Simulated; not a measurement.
# CuRhO$_{2}$

```
Cu Rh O
1.0
     1.53750    0.88768    5.72167
    -1.53750    0.88768    5.72167
     0.00000   -1.77535    5.72167
Cu Rh O
1 1 2
Direct
  0.00000 0.00000 0.00000
  0.50000 0.50000 0.50000
  0.11100 0.11100 0.11100
  0.88900 0.88900 0.88900
```

Atom numbers follow the list: Cu1, Rh2, O3, O4.

The geometry is COD entry 1008162, unchecked; take it as a test cell.

Methods: DFT, PBEsol, all-electron LAPW, scalar-relativistic; DFT, PBEsol, PAW with the program's default frozen-core files, scalar-relativistic.

For LAPW: a Γ-centred 14×14×14 k mesh, Fermi–Dirac smearing of 0.05 eV, basis error target 1 meV/atom, no spin polarisation. PAW takes a cutoff of 420 eV at this cell (files made with PBE, cores remade for this functional). The runs share mesh, smearing and spin set-up. Values come from LAPW unless marked.

```json
{"Stress xx, yy, zz (compression positive)": "1.81, 1.81, -8.17 GPa", "Bader charges (from the PAW run)": "Cu1 +0.54, Rh2 +1.28, O3 -0.91 e", "Löwdin charges (with 0.16 e of the cell spilling out of the atomic basis, so their sizes and signs hang on that basis)": "Cu1 0.55, Rh2 0.98, O3 -0.68 e", "Smallest direct gap on the path": "1.51 eV", "Pressure at this cell": "-1.52 GPa", "Volume per atom": "11.71 Å³"}
```

**Question.** Band gap: what does the calculation give?

**Answer.** 0.68 eV.

**Question.** Predict this quantity. Largest force.

**Answer.** 1.310 eV/Å on O3.

Of two timed runs behind this (inputs of 4 atoms), the shorter took 55 s of wall time and the longer 6.8 min, on one thread of Arm Neoverse V2. Launch command: `dft run input.yaml --threads 1 --pin off --max-ram 4096MiB --backend cpu --events-out ev --progress --plain --runs-dir out`. The hosts were shared with other jobs. The program was a development build.
